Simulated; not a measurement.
# NaTiS2 (R-3m): equation of state

Aim: energy against volume of NaTiS2 in PBE, for its equilibrium volume and stiffness.

All numbers are computed with an electronic-structure code; they aren't measurements. Logs are shortened: lines on timing, memory, paths and dates and some standing lists are left out, and cuts for length are marked.

## Step 1: The structure

It takes space group R-3m (No. 166, trigonal). The conventional cell has a = 3.469 Å, b = 3.469 Å, c = 20.580 Å, α = 90.00°, β = 90.00°, γ = 120.00°. Ti (site symmetry -3m) is surrounded by 6 S at 2.35 Å. S (site symmetry 3m) is surrounded by 3 Ti at 2.35 Å. Around Na (site symmetry -3m) lie 6 S at 2.98 Å.

## Step 2: Single point, PBE, 16.80 Å³/atom (volume scaled by 0.94)

Input file input.yaml:

```yaml
crystal:
  lattice:
    - [1.6990921056, 0.9809712845, 6.7199607058]
    - [-1.6990921056, 0.9809712845, 6.7199607058]
    - [0.0, -1.961942569, 6.7199607058]
  atoms:
    - { symbol: Ti, position: [0.0, 0.0, 0.0] }
    - { symbol: S, position: [0.726, 0.726, 0.726] }
    - { symbol: S, position: [0.274, 0.274, 0.274] }
    - { symbol: Na, position: [0.5, 0.5, 0.5] }
hamiltonian:
  xc: pbe
  pseudopotentials: { kind: paw }
kpoints:
  mp_grid: { grid: [9, 9, 9] }
scf:
  occupations: { method: fermi_dirac, width: 0.05 }
output:
  forces: true
  stress: true
  eigenvalues: true
  write_density: true
  write_potential: true
  elf: true
  volumetric_format: npy
```

Potentials or basis: built-in PAW.

Started as:

```bash
$ dft run input.yaml --threads 2 --pin off --max-ram 5120MiB --backend cpu --events-out ev --progress --plain --runs-dir out
```

The program printed:

```text
Warning: RAYON_NUM_THREADS=2 ignored (pool sized by the plan → 2); use --threads N
basis.fft_grid_basis auto: the FFT boxes are laid along the combinations [[1, -1, 0], [0, 1, 0], [0, -1, 1]] of the cell's own vectors, 3.398, 7.001 and 3.398 Å long. The dense box has 24×48×24 points. Along the cell's own vectors, as sized, it would have 48×48×48, 4.00 times as many. Of the 12 symmetry operations that the crystal satisfies within crystal.symmetry.tolerance (time reversal apart; of a slab, those that keep its plane) the dense box along the cell's own vectors carries 12, and the one as laid loses 8 of those. basis.fft_grid_basis: typed keeps the cell's own vectors: state it where this run's energies or levels are differenced outside the engine with another run's, or held beside a run that keeps those vectors. Those combinations have planes normal to reciprocal vector 3, as the cell's own vectors have. Each planar average written beside output.write_density, output.write_potential has a row for each plane of the box: 24. The volumetric files lie along those combinations, not along the cell's own vectors: a cube or XSF file states them, and fields.json those of NumPy files.
Engine: dft, aarch64-unknown-linux-gnu
Pseudopotentials: kind: paw
Pseudopotential: Ti, paw, valence charge 12, recommended cutoff 420 eV (normal), Ti.paw
Pseudopotential: S, paw, valence charge 6, recommended cutoff 420 eV (normal), S.paw
Pseudopotential: Na, paw, valence charge 9, recommended cutoff 420 eV (normal), Na.paw
Functional definition: PBE
  parameter kappa = 0.804
  parameter beta = 0.06672455060314922
  exchange = pbe_x(kappa = kappa, mu = beta*pi^2/3)
  correlation = pbe_c(beta = beta)
Crystal: 4 atoms, lattice volume = 67.203 Å³
Basis set: ecut = 420 eV, 1307 PW (Γ), FFT grids on a1−a2, a2, −a2+a3, exchange–correlation on 48×96×48 points (8 copies of the dense FFT grid, shifted against one another)
Bands: 21, of which v1, the nominal top of the filled ones, is band 17 counted from 1 (16 counted from 0)
Symmetry: 12 space group operations
Space group: R-3m (ITA 166), of the structure as read, at distance tolerance 4.1e-5 Å
k-points: 85 of 729
Non-local potential: Ti, projectors of the file, l = 0: 3, l = 1: 2, l = 2: 3, l = 3: 1
Non-local potential: S, projectors of the file, l = 0: 2, l = 1: 2, l = 2: 2
Non-local potential: Na, projectors of the file, l = 0: 3, l = 1: 2, l = 2: 1
PAW form: soft (Blöchl's): semilocal exchange-correlation on the pseudo side does not see the compensation charge
PAW one-centre angular grid: Ti, 590 points (default); XC on 64 Gauss nodes
PAW one-centre angular grid: S, 110 points (default); XC on 64 Gauss nodes
PAW one-centre angular grid: Na, 110 points (default); XC on 64 Gauss nodes
Initial density: superposition of atomic densities (neutral atoms: chi_scale 0, normalization atom), corrected by the library's trained network
Initial wavefunctions: pseudopotential atomic-orbital guess
Functional: x = pbe(κ = 0.804, μ = 0.2195149727645171), c = pbe(β = 0.06672455060314922)
SCF iter   1: F=—  HF=-5794.502761 eV  |F-HF|=—  |Δ(HF+E_count)|=         —  Δρ=2.57e-3  dr2=1.26e-2  ethr=1.77e-3  ⟨swp⟩=5.6  Hψ=8932  notcnv=0
preconditioner: auto → LDOS  [metal: Δε(μ)=0.013 eV  Ē_g=8.187 eV  σ=0.050 eV  W_gap=0.06  n_scr=16 (ndim 8)  ℏωp=18.7 eV  f_vac=0.020  D(μ)=2.85/eV (n_scr^D=28)  β→1.0]
SCF iter   2: F=—  HF=-5794.499679 eV  |F-HF|=—  |Δ(HF+E_count)|=   3.08e-3  Δρ=2.20e-3  dr2=4.78e-3  ethr=3.82e-5  ⟨swp⟩=2.0  Hψ=3372  notcnv=0
SCF iter   3: F=—  HF=-5794.498380 eV  |F-HF|=—  |Δ(HF+E_count)|=   1.30e-3  Δρ=4.13e-4  dr2=3.67e-4  ethr=1.45e-5  ⟨swp⟩=2.0  Hψ=2806  notcnv=0
SCF iter   4: F=—  HF=-5794.498343 eV  |F-HF|=—  |Δ(HF+E_count)|=   3.67e-5  Δρ=1.45e-4  dr2=3.61e-5  ethr=1.11e-6  ⟨swp⟩=2.0  Hψ=2325  notcnv=0
SCF iter   5: F=—  HF=-5794.498254 eV  |F-HF|=—  |Δ(HF+E_count)|=   8.92e-5  Δρ=4.36e-5  dr2=1.97e-6  ethr=1.09e-7  ⟨swp⟩=2.1  Hψ=2091  notcnv=0
SCF iter   6: F=—  HF=-5794.498254 eV  |F-HF|=—  |Δ(HF+E_count)|=   1.54e-7  Δρ=1.33e-5  dr2=1.04e-7  ethr=5.98e-9  ⟨swp⟩=2.0  Hψ=2787  notcnv=0
SCF iter   7: F=-5794.498254 eV  HF=-5794.498254 eV  |F-HF|=4.45e-9  |Δ(HF+E_count)|=   4.86e-9  Δρ=4.00e-6  dr2=7.65e-9  ethr=3.03e-10  ⟨swp⟩=7.1  Hψ=10341  notcnv=0
SCF 1 converged in 7 iterations: F = -5794.498254 eV  dr2 = 7.65e-9
SCF converged after 7 iterations
Free energy (F): -5794.498254 eV
Harris-Foulkes:  -5794.498254 eV  (|F-HF|=4.45e-9)
Internal energy: -5794.475176 eV  (E = F + TS)
E sigma→0 (E₀):  -5794.486715 eV
Entropy (-TS):   -0.023078 eV (-5.770 meV/atom)
Fermi energy:    9.877870 eV
--- Per-component energies (eV) ---
  E_band       = -358.347421
  E_kinetic    = 622.910379
  E_local      = -2645.267797  (includes V_loc(G=0)·N_el)
  E_nonlocal   = 179.636695
  E_hartree    = 1030.777037
  E_xc         = -337.387767
  E_vxc        = -355.945718  (∫ρ·V_xc dr)
  E_paw        = -2512.067164  (= ΣΔE_a)
  E_vpaw       = -221.239086  (= ΣTr[D̂ρ^β])
  E_aug_tail   = 0.000086  (compensation charges beyond the density's cutoff)
  E_ewald      = -2133.076643
  E_smearing   = -0.023078  (= −TS)
  E_closure    = 0.000000  (closes the sum)
  Σ components = -5794.498254   (vs F -5794.498254, Δ=0.00e0)
--- Forces (eV/Å), atoms counted from 1 ---
  atom   1  Ti     0.00000000     0.00000000     0.00000000
  atom   2  S      0.00000000     0.00000000     4.22395314
  atom   3  S     -0.00000000    -0.00000000    -4.22395314
  atom   4  Na     0.00000000     0.00000000     0.00000000
  max |Σ_I F_I| component: 8.88e-16 eV/Å
--- Stress (GPa, compression-positive) ---
       19.928887      -0.000000       0.000000
       -0.000000      19.928887       0.000000
        0.000000       0.000000      19.292090
  P = ⅓ Tr σ = 19.7166 GPa (197.166 kbar)
--- Band table (eV; the first three rows and the last of 85) ---
  k-point 0: bands = ["-47.6232", "-43.2922", "-23.9676", "-23.9676", "-23.8825", "-15.1976", "-15.1976", "-15.1883", "-5.6005", "-3.5867", "3.0157", "5.1336", "5.1336", "7.3452", "8.5482", "8.5482", "9.7069", "9.7069", "10.0038", "12.5790", "13.5384"]
  k-point 1: bands = ["-47.6213", "-43.2916", "-23.9896", "-23.9723", "-23.8781", "-15.2063", "-15.1996", "-15.1865", "-5.4343", "-3.5748", "3.2024", "4.7427", "5.2161", "7.5160", "7.6977", "8.0234", "9.8873", "10.2214", "10.2352", "12.6622", "12.9586"]
  k-point 2: bands = ["-47.6166", "-43.2902", "-24.0450", "-23.9843", "-23.8670", "-15.2282", "-15.2046", "-15.1820", "-4.9783", "-3.5475", "3.6890", "4.1711", "5.4174", "5.9034", "7.3338", "7.8625", "9.7620", "10.7631", "10.8169", "12.1008", "13.1366"]
  k-point 84: bands = ["-47.6213", "-43.2916", "-23.9896", "-23.9723", "-23.8781", "-15.2063", "-15.1996", "-15.1869", "-5.3833", "-3.6783", "3.7685", "4.5698", "5.2224", "6.6450", "7.5071", "8.0036", "9.8730", "10.2286", "11.2451", "12.4199", "13.1671"]
```

v_z.tsv:

```text
# z_ang	v_es[eV]	v_tot[eV]
# format = dft-planar-average/11
# xc	pbe
# density_cutoff_ev	1680
# datasets	Ti=:simpson_from_first_knot:soft	S=:simpson_from_first_knot:soft	Na=:simpson_from_first_knot:soft
# lattice	1.699092106	0.980971285	6.719960706
# lattice	-1.699092106	0.980971285	6.719960706
# lattice	0.000000000	-1.961942569	6.719960706
# sites	4
# site	22	0.000000000	0.000000000	0.000000000
# site	16	0.000000000	0.000000000	14.636074417
# site	16	0.000000000	0.000000000	5.523807700
# site	11	0.000000000	0.000000000	10.079941059
0.000000	4.490339e0	-5.728205e0
0.291688	4.339844e0	-5.832888e0
0.583376	4.024467e0	-6.015007e0
0.875063	3.801537e0	-6.100883e0
1.166751	3.817860e0	-6.004699e0
1.458439	4.053756e0	-5.703097e0
[... 16 lines left out ...]
6.417131	4.024467e0	-6.015007e0
6.708819	4.339844e0	-5.832888e0
```

Wall time 4.6 s (2 threads of Arm Neoverse V1, shared host); peak memory 0.4 GiB.

Results:

```yaml
Free_energy: -5794.4983 eV
Pressure: 19.7 GPa
Largest_force: 4.224 eV/Å
Band_gap_on_the_k_mesh: none (metal or under the smearing width)
```

Caveat: forces of over 1 eV/Å show positions far from the minimum, so gaps and moduli don't describe the material at rest.

## Step 3: Single point, PBE, 17.16 Å³/atom (volume scaled by 0.96)

input.yaml: that of step 2 with these lines changed.

```diff
@@ -2,5 +2,5 @@
   lattice:
-    - [1.6990921056, 0.9809712845, 6.7199607058]
-    - [-1.6990921056, 0.9809712845, 6.7199607058]
-    - [0.0, -1.961942569, 6.7199607058]
+    - [1.7110579372, 0.9878797606, 6.767285932]
+    - [-1.7110579372, 0.9878797606, 6.767285932]
+    - [0.0, -1.9757595212, 6.767285932]
   atoms:
@@ -21,5 +21 @@
   eigenvalues: true
-  write_density: true
-  write_potential: true
-  elf: true
-  volumetric_format: npy
```

Potentials or basis: built-in PAW.

Started as:

```bash
$ dft run input.yaml --threads 2 --pin off --max-ram 5120MiB --backend cpu --events-out ev --progress --plain --runs-dir out
```

Wall time 3 s (2 threads of Arm Neoverse V1, shared host); peak memory 0.4 GiB.

Results (log left out):

```
Free energy            : -5794.6611 eV
Pressure               : 16.8 GPa
Largest force          : 3.899 eV/Å
Band gap on the k mesh : none (metal or under the smearing width)
```

Caveat: forces of over 1 eV/Å show positions far from the minimum, so gaps and moduli don't describe the material at rest.

## Step 4: Single point, PBE, 17.52 Å³/atom (volume scaled by 0.98)

input.yaml: that of step 3 with these lines changed.

```diff
@@ -2,5 +2,5 @@
   lattice:
-    - [1.7110579372, 0.9878797606, 6.767285932]
-    - [-1.7110579372, 0.9878797606, 6.767285932]
-    - [0.0, -1.9757595212, 6.767285932]
+    - [1.7228587096, 0.9946929398, 6.8139583443]
+    - [-1.7228587096, 0.9946929398, 6.8139583443]
+    - [0.0, -1.9893858796, 6.8139583443]
   atoms:
@@ -21 +21,5 @@
   eigenvalues: true
+  write_density: true
+  write_potential: true
+  elf: true
+  volumetric_format: npy
```

Started as:

```bash
$ dft run input.yaml --threads 2 --pin off --max-ram 5120MiB --backend cpu --events-out ev --progress --plain --runs-dir out
```

Wall time 4.6 s (2 threads of Arm Neoverse V1, shared host); peak memory 0.41 GiB.

The run converged. Its results:

```
Free energy            : -5794.7994 eV
Pressure               : 14.2 GPa
Largest force          : 3.594 eV/Å
Band gap on the k mesh : none (metal or under the smearing width)
```

Caveat: forces of over 1 eV/Å show positions far from the minimum, so gaps and moduli don't describe the material at rest.

## Step 5: Single point, PBE, 17.87 Å³/atom

input.yaml: that of step 4 with these lines changed.

```diff
@@ -2,5 +2,5 @@
   lattice:
-    - [1.7228587096, 0.9946929398, 6.8139583443]
-    - [-1.7228587096, 0.9946929398, 6.8139583443]
-    - [0.0, -1.9893858796, 6.8139583443]
+    - [1.7345, 1.0014140419, 6.86]
+    - [-1.7345, 1.0014140419, 6.86]
+    - [0.0, -2.0028280838, 6.86]
   atoms:
```

Started as:

```bash
$ dft run input.yaml --threads 2 --pin off --max-ram 5120MiB --backend cpu --events-out ev --progress --plain --runs-dir out
```

It took 4.6 s on 2 threads of Arm Neoverse V1, shared host; peak memory 0.41 GiB.

It converged, with:

```yaml
Free_energy: -5794.9152 eV
Pressure: 11.8 GPa
Largest_force: 3.308 eV/Å
Band_gap_on_the_k_mesh: none (metal or under the smearing width)
```

Caveat: forces of over 1 eV/Å show positions far from the minimum, so gaps and moduli don't describe the material at rest.

## Step 6: Single point, PBE, 18.23 Å³/atom (volume scaled by 1.02)

input.yaml: that of step 5 with these lines changed.

```diff
@@ -2,5 +2,5 @@
   lattice:
-    - [1.7345, 1.0014140419, 6.86]
-    - [-1.7345, 1.0014140419, 6.86]
-    - [0.0, -2.0028280838, 6.86]
+    - [1.7459870897, 1.0080461162, 6.9054317876]
+    - [-1.7459870897, 1.0080461162, 6.9054317876]
+    - [0.0, -2.0160922325, 6.9054317876]
   atoms:
@@ -21,5 +21 @@
   eigenvalues: true
-  write_density: true
-  write_potential: true
-  elf: true
-  volumetric_format: npy
```

Potentials or basis: built-in PAW.

Started as:

```bash
$ dft run input.yaml --threads 2 --pin off --max-ram 5120MiB --backend cpu --events-out ev --progress --plain --runs-dir out
```

It took 3.4 s on 2 threads of Arm Neoverse V1, shared host; peak memory 0.41 GiB.

Results (log left out):

| Item | Value |
| --- | --- |
| Free energy | -5795.0106 eV |
| Pressure | 9.6 GPa |
| Largest force | 3.040 eV/Å |
| Band gap on the k mesh | none (metal or under the smearing width) |

Caveat: forces of over 1 eV/Å show positions far from the minimum, so gaps and moduli don't describe the material at rest.

## Step 7: Single point, PBE, 18.59 Å³/atom (volume scaled by 1.04)

input.yaml: that of step 6 with these lines changed.

```diff
@@ -2,5 +2,5 @@
   lattice:
-    - [1.7459870897, 1.0080461162, 6.9054317876]
-    - [-1.7459870897, 1.0080461162, 6.9054317876]
-    - [0.0, -2.0160922325, 6.9054317876]
+    - [1.7573249859, 1.0145920537, 6.9502735102]
+    - [-1.7573249859, 1.0145920537, 6.9502735102]
+    - [0.0, -2.0291841073, 6.9502735102]
   atoms:
```

Started as:

```bash
$ dft run input.yaml --threads 2 --pin off --max-ram 5120MiB --backend cpu --events-out ev --progress --plain --runs-dir out
```

Wall time 3.5 s (2 threads of Arm Neoverse V1, shared host); peak memory 0.41 GiB.

It converged, with:

```
Free energy            : -5795.0873 eV
Pressure               : 7.6 GPa
Largest force          : 2.788 eV/Å
Band gap on the k mesh : none (metal or under the smearing width)
```

Caveat: forces of over 1 eV/Å show positions far from the minimum, so gaps and moduli don't describe the material at rest.

## Step 8: Single point, PBE, 18.95 Å³/atom (volume scaled by 1.06)

input.yaml: that of step 7 with these lines changed.

```diff
@@ -2,5 +2,5 @@
   lattice:
-    - [1.7573249859, 1.0145920537, 6.9502735102]
-    - [-1.7573249859, 1.0145920537, 6.9502735102]
-    - [0.0, -2.0291841073, 6.9502735102]
+    - [1.7685184405, 1.0210545977, 6.9945439618]
+    - [-1.7685184405, 1.0210545977, 6.9945439618]
+    - [0.0, -2.0421091953, 6.9945439618]
   atoms:
```

Started as:

```bash
$ dft run input.yaml --threads 2 --pin off --max-ram 5120MiB --backend cpu --events-out ev --progress --plain --runs-dir out
```

Run time: 4.4 s. Hardware: 2 threads of Arm Neoverse V1, shared host; peak memory 0.41 GiB.

It converged, with:

- Free energy: -5795.1471 eV
- Pressure: 5.8 GPa
- Largest force: 2.552 eV/Å
- Band gap on the k mesh: none (metal or under the smearing width)

Caveat: forces of over 1 eV/Å show positions far from the minimum, so gaps and moduli don't describe the material at rest.

## Step 9: Equation of state, PBE

Potentials or basis: built-in PAW.

This step only gathers the single runs of the series.

What came out:

```
Equilibrium volume                        : 20.36 Å³/atom (rough: see the caveat)
Bulk modulus at fixed shape and positions : 70 GPa (rough)
```

Energy against volume, from the lowest point:
```
volume (Å³/atom)  energy (meV/atom)
          16.801             162.21
          17.158             121.49
          17.516              86.93
          17.873              57.98
          18.231              34.13
          18.588              14.94
          18.946               0.00
```

Caveat: the minimum lies near or beyond the end of the volumes run; the cell was scaled at fixed shape and fractional positions, which overstates the stiffness of a crystal with free parameters, most of all of layers and chains.
